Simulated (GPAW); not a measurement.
Input of a GPAW 26.7.0 run:

Contents of run.py:

```python
from ase import Atoms
from ase.filters import FrechetCellFilter
from ase.io import write
from ase.optimize import BFGS
from gpaw import GPAW, PW, setup_paths

setup_paths.insert(0, '.')

atoms = Atoms(['Te', 'Te', 'Si'],
              cell=[[3.8004703723, 0.0, 0.0],
                    [-1.9002351861, 3.2913038887, 0.0],
                    [0.0, 0.0, 7.0790864]],
              scaled_positions=[[0.6666666667, 0.3333333333, 0.2265916],
                                [0.3333333333, 0.6666666667, 0.7734084],
                                [0.0, 0.0, 0.0]],
              pbc=True)

calc = GPAW(mode=PW(600),
            xc='PBEsol',
            kpts={'size': (7, 7, 4), 'gamma': True},
            occupations={'name': 'fermi-dirac', 'width': 0.05},
            nbands=17,
            convergence={'density': 1e-05, 'forces': 0.0001},
            maxiter=150,
            txt='gpaw.txt')
atoms.calc = calc
opt = BFGS(FrechetCellFilter(atoms), trajectory='relax.traj', logfile='-')
done = opt.run(fmax=0.02, steps=60)
calc.write('gs.gpw')
write('result.traj', atoms)
print('Converged:', done)
print('Cell:', atoms.cell.cellpar().round(4))
print('Volume:', round(atoms.get_volume(), 4))
print(atoms.get_scaled_positions().round(5))
```

Potentials or basis: PAW data sets generated in the run's folder for this functional, pw.

Launch:

```sh
$ gpaw-setup -f PBEsol Si Te
$ OMP_NUM_THREADS=1 python run.py
```

What does it give for the relaxed volume?

27.51 Å³/atom.

Estimate the relaxed cell.

a = 3.731 Å, b = 3.731 Å, c = 6.846 Å, α = 90.00°, β = 90.00°, γ = 120.00°.

Predict the band gap on the k mesh.

none (metal or under the smearing width).

Forces on the atoms (eV/Å):
```
Te   0.000  0.000 -0.018
Te   0.000  0.000  0.018
Si   0.000  0.000  0.000
```

Caveat: the real-space grid changes only in steps as the cell moves; this functional lacks dispersion, which binds the layers, so the pressure and a relaxed spacing across them are unreliable. The run has no spin-orbit coupling, so splittings on Te are missing.

Timing: the PBEsol cell relaxation behind this (3 atoms in its input) took 1.9 min of wall time on one thread of AMD EPYC 9R45 (Zen 5). The host was shared with other jobs, which can slow a run.
